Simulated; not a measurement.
Input and command of a calculation (plane waves; scalar-relativistic PAW potentials unless the input names others):

```yaml
crystal:
  lattice:
    - [4.3797281854, 0.0, 0.0]
    - [0.0, -4.3797281854, 0.0]
    - [0.0, 0.0, -4.3797281854]
  atoms:
    - { symbol: Si, position: [0.0, 0.0, 0.0] }
    - { symbol: Si, position: [0.5, 0.5, 0.0] }
    - { symbol: Si, position: [0.5, 0.0, 0.5] }
    - { symbol: Si, position: [0.0, 0.5, 0.5] }
    - { symbol: C, position: [0.75, 0.75, 0.7089015591] }
    - { symbol: C, position: [0.25, 0.25, 0.75] }
    - { symbol: C, position: [0.25, 0.75, 0.25] }
    - { symbol: C, position: [0.75, 0.25, 0.25] }
basis:
  ecutwfc: 420
kpoints:
  mp_grid: { grid: [6, 6, 6] }
hamiltonian:
  xc: pbe
scf:
  occupations: { method: gaussian, width: 0.05 }
  convergence: { dr2_threshold: 1.0e-16 }
  max_iter: 80
output:
  forces: true
  eigenvalues: true
  stress: true
```

```bash
dft run input.yaml --threads 1 --pin off --max-ram 2560MiB --backend cpu --events-out ev --progress --plain --runs-dir out
```

Abridged log:
```
Pseudopotentials: kind: paw
Pseudopotential: Si, paw, valence charge 4, recommended cutoff 420 eV (normal)
Pseudopotential: C, paw, valence charge 4, recommended cutoff 420 eV (normal)
Functional definition: PBE
Crystal: 8 atoms, lattice volume = 84.012 Å³
Basis set: ecut = 420 eV, 1647 PW (Γ), exchange–correlation on 60×60×60 points (8 copies of the dense FFT grid, shifted against one another)
Bands: 24, of which v1, the nominal top of the filled ones, is band 16 counted from 1 (15 counted from 0)
Symmetry: 4 space group operations
Space group: Cmm2 (ITA 35), of the structure as read, at distance tolerance 4.4e-5 Å
k-points: 52 of 216 (time reversal used)
Initial density: superposition of atomic densities (neutral atoms: chi_scale 0, normalization atom), corrected by the library's trained network
Initial wavefunctions: pseudopotential atomic-orbital guess
Functional: x = pbe(κ = 0.804, μ = 0.21951497), c = pbe(β = 0.06672455)
SCF iter   1: F=—  HF=-3548.281067 eV  |F-HF|=—  |Δ(HF+E_count)|=         —  Δρ=2.45e-3  dr2=5.44e-3  ethr=1.77e-3  ⟨swp⟩=6.8  Hψ=7074  notcnv=0  defer=4
SCF iter   2: F=—  HF=-3548.281112 eV  |F-HF|=—  |Δ(HF+E_count)|=   4.55e-5  Δρ=7.78e-4  dr2=3.17e-4  ethr=1.70e-5  ⟨swp⟩=2.2  Hψ=2388  notcnv=0  defer=24
SCF iter   3: F=—  HF=-3548.281307 eV  |F-HF|=—  |Δ(HF+E_count)|=   1.94e-4  Δρ=3.29e-4  dr2=5.03e-5  ethr=9.92e-7  ⟨swp⟩=2.2  Hψ=1915  notcnv=0  defer=1
automatic band count: iteration 3 solves 23 bands in place of 24: the levels show a gap, and the empty bands left out lie too high to hold charge; the band table lists the bands solved (type scf.n_extra_bands for more)
SCF iter   4: F=—  HF=-3548.281350 eV  |F-HF|=—  |Δ(HF+E_count)|=   4.34e-5  Δρ=3.62e-5  dr2=8.58e-7  ethr=1.57e-7  ⟨swp⟩=2.0  Hψ=1827  notcnv=0  defer=1
SCF iter   5: F=—  HF=-3548.281351 eV  |F-HF|=—  |Δ(HF+E_count)|=   4.19e-7  Δρ=1.29e-5  dr2=1.57e-7  ethr=2.68e-9  ⟨swp⟩=2.0  Hψ=1902  notcnv=0  defer=1
SCF iter   6: F=—  HF=-3548.281351 eV  |F-HF|=—  |Δ(HF+E_count)|=   2.02e-8  Δρ=3.11e-6  dr2=7.34e-9  ethr=4.91e-10  ⟨swp⟩=2.0  Hψ=1833  notcnv=0  defer=1
SCF iter   7: F=—  HF=-3548.281351 eV  |F-HF|=—  |Δ(HF+E_count)|=   3.34e-9  Δρ=3.73e-7  dr2=1.22e-10  ethr=2.29e-11  ⟨swp⟩=2.0  Hψ=1896  notcnv=0  defer=1
SCF iter   8: F=—  HF=-3548.281351 eV  |F-HF|=—  |Δ(HF+E_count)|=  3.82e-11  Δρ=9.31e-8  dr2=6.47e-12  ethr=3.80e-13 (applied; sched 1.00e-12)  ⟨swp⟩=2.0  Hψ=1725  notcnv=0  defer=12
SCF iter   9: F=—  HF=-3548.281351 eV  |F-HF|=—  |Δ(HF+E_count)|=  4.55e-12  Δρ=2.34e-8  dr2=4.81e-13  ethr=2.02e-14 (applied; sched 1.00e-12)  ⟨swp⟩=2.2  Hψ=1726  notcnv=0  defer=120
SCF iter  10: F=—  HF=-3548.281351 eV  |F-HF|=—  |Δ(HF+E_count)|=  4.55e-13  Δρ=9.06e-9  dr2=8.52e-14  ethr=1.50e-15 (applied; sched 1.00e-12)  ⟨swp⟩=2.0  Hψ=1898  notcnv=0  defer=120
SCF iter  11: F=—  HF=-3548.281351 eV  |F-HF|=—  |Δ(HF+E_count)|=  1.36e-12  Δρ=2.10e-9  dr2=3.49e-15  ethr=2.66e-16 (applied; sched 1.00e-12)  ⟨swp⟩=2.1  Hψ=1798  notcnv=0  defer=120
SCF iter  12: F=—  HF=-3548.281351 eV  |F-HF|=—  |Δ(HF+E_count)|=  4.55e-13  Δρ=3.86e-10  dr2=1.40e-16  ethr=1.09e-17 (applied; sched 1.00e-12)  ⟨swp⟩=2.0  Hψ=1888  notcnv=0  defer=120
SCF iter  13: F=-3548.281351 eV  HF=-3548.281351 eV  |F-HF|=4.55e-13  |Δ(HF+E_count)|=  4.55e-13  Δρ=4.54e-11  dr2=1.86e-18  ethr=1.00e-12  ⟨swp⟩=5.8  Hψ=3315  notcnv=0
SCF 1 converged in 13 iterations: F = -3548.281351 eV  dr2 = 1.86e-18
SCF converged after 13 iterations
Free energy (F): -3548.281351 eV
Harris-Foulkes:  -3548.281351 eV  (|F-HF|=4.55e-13)
Internal energy: -3548.281351 eV  (E = F + TS)
E sigma→0 (E₀):  -3548.281351 eV
Fermi energy:    10.073885 eV
--- Forces (eV/Å), atoms counted from 1 ---
  atom   1  Si    -0.29470486     0.29470486     0.67949884
  atom   2  Si     0.29470486    -0.29470486     0.67949884
  atom   3  Si    -0.65787178    -0.65787178     0.94088144
  atom   4  Si     0.65787178     0.65787178     0.94088144
  atom   5  C      0.00000000     0.00000000    -3.94768798
  atom   6  C      0.00000000     0.00000000    -0.19192528
  atom   7  C      0.00000000     0.00000000     0.44942637
  atom   8  C      0.00000000     0.00000000     0.44942637
--- Stress (GPa, compression-positive) ---
        1.800444       2.766253       0.000000
        2.766253       1.800444       0.000000
        0.000000       0.000000      -0.140438
  P = ⅓ Tr σ = 1.1535 GPa (11.535 kbar)
```

One setting here is needlessly strict: a threshold far tighter than needed (scf.convergence.dr2_threshold: not typed → 1e-16). It leaves the result as it was and can only cost iterations: the run converged in 13 SCF iterations (reference: 6) with an energy at zero smearing within 0.01 meV/atom of the reference's, pressure 1.15 GPa, largest force 3.948 eV/Å, gap on the mesh 1.15 eV. A reference run from the same start on usual settings converged with pressure 1.15 GPa, largest force 3.948 eV/Å, gap on the mesh 1.15 eV.

It took 12 s on 1 thread of Arm Neoverse V2 (shared host), peak memory 0.33 GiB.